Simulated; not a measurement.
Levels of theory for AlO₂H (Cmc2_1)

All numbers come from a PAW code. No spin polarisation and no zero-point or thermal motion.

AlO₂H (started from an entry of an open crystallographic database) with hydrogen sites as listed, relaxed with r2SCAN+rVV10. It is orthorhombic, Cmc2_1 (No. 36); conventional cell a = 2.860 Å, b = 11.984 Å, c = 3.696 Å, 7.92 Å³ an atom. Around Al lie 6 O at 1.88–1.94 Å; around H lie 1 O at 0.99 Å; around O lie 4 Al at 1.88–1.94 Å; around O lie 1 H at 0.99 Å and 2 Al at 1.89 Å.

```yaml
crystal:
  lattice:
    - [1.42977, -5.99204, 0.00000]
    - [1.42977, 5.99204, 0.00000]
    - [0.00000, 0.00000, 3.69573]
  atoms:
    - { symbol: Al, position: [0.31888, 0.68112, 0.22779] }
    - { symbol: Al, position: [0.68112, 0.31888, 0.72779] }
    - { symbol: H, position: [0.97906, 0.02094, 0.41633] }
    - { symbol: H, position: [0.02094, 0.97906, 0.91633] }
    - { symbol: O, position: [0.70892, 0.29108, 0.22826] }
    - { symbol: O, position: [0.29108, 0.70892, 0.72826] }
    - { symbol: O, position: [0.92139, 0.07861, 0.22372] }
    - { symbol: O, position: [0.07861, 0.92139, 0.72372] }
```

Relaxed lattice by functional, symmetry kept:
```json
{"functional": "PBE-D3(BJ)", "k mesh": "8×8×6", "a (Å)": "2.876", "b (Å)": "11.959", "c (Å)": "3.722", "volume (Å³/atom)": "8.00"}
{"functional": "r2SCAN+rVV10", "k mesh": "8×8×6", "a (Å)": "2.860", "b (Å)": "11.984", "c (Å)": "3.696", "volume (Å³/atom)": "7.92"}
{"functional": "PBE-D4", "k mesh": "8×8×6", "a (Å)": "2.876", "b (Å)": "11.962", "c (Å)": "3.720", "volume (Å³/atom)": "8.00"}
```

Band edges at fixed r2SCAN+rVV10 geometry:
```
   level   k mesh  gap (eV)      kind           edges  least direct gap (eV)       rough cost
     LDA  10×10×8      5.35  indirect  Γ–Y (0.96) → Γ                   5.35  30 core-seconds
  r2SCAN  10×10×8      6.24  indirect           Y → Γ                   6.25  60 core-seconds
   HSE06    6×6×4      7.34  indirect  Γ–Y (0.96) → Γ                   7.34   5 core-minutes
DDH-PBE0    6×6×4      9.11  indirect  Γ–Y (0.96) → Γ                   9.11   7 core-minutes
    PBE0    6×6×4      8.09  indirect  Γ–Y (0.96) → Γ                   8.09   5 core-minutes
 r2SCAN0    6×6×4      8.51  indirect           Y → Γ                   8.51   7 core-minutes
```
Wave cutoffs: 420 eV, 500 eV (r2SCAN, r2SCAN0).
Points off the special ones are mesh points or PBE's searched band edges, reused at the other levels. PBE's own run along the path (5.56 eV) came before the search for the edges and missed one, so it isn't listed.
Costs come from shared machines and give only the order. The runs had 4 threads of Arm Neoverse V1, on a shared host.

HSE06 gives an indirect gap of 7.338 eV, from Γ–Y (0.96 of the way from Γ) to Γ; the least direct gap is 7.344 eV at Γ. Least and direct gap differ so little that the kind isn't settled.

Direct and least gap lie within 0.04 eV at some levels, so the kind of gap isn't settled.

r2SCAN (ground state on 8×8×6): The clamped-ion dielectric constant comes out as 2.69, 2.75 and 2.78 along x, y and z. Born charges, averaged over directions: Al +2.86, H +0.73, O -1.90 to -1.69 e. PBE (ground state on 8×8×6): The clamped-ion dielectric constant comes out as 2.82, 2.87 and 2.91 along x, y and z. Born charges, averaged over directions: Al +2.85, H +0.72, O -1.90 to -1.68 e.

The meshes of the hybrids are coarse, so their gaps aren't converged to the digits shown.
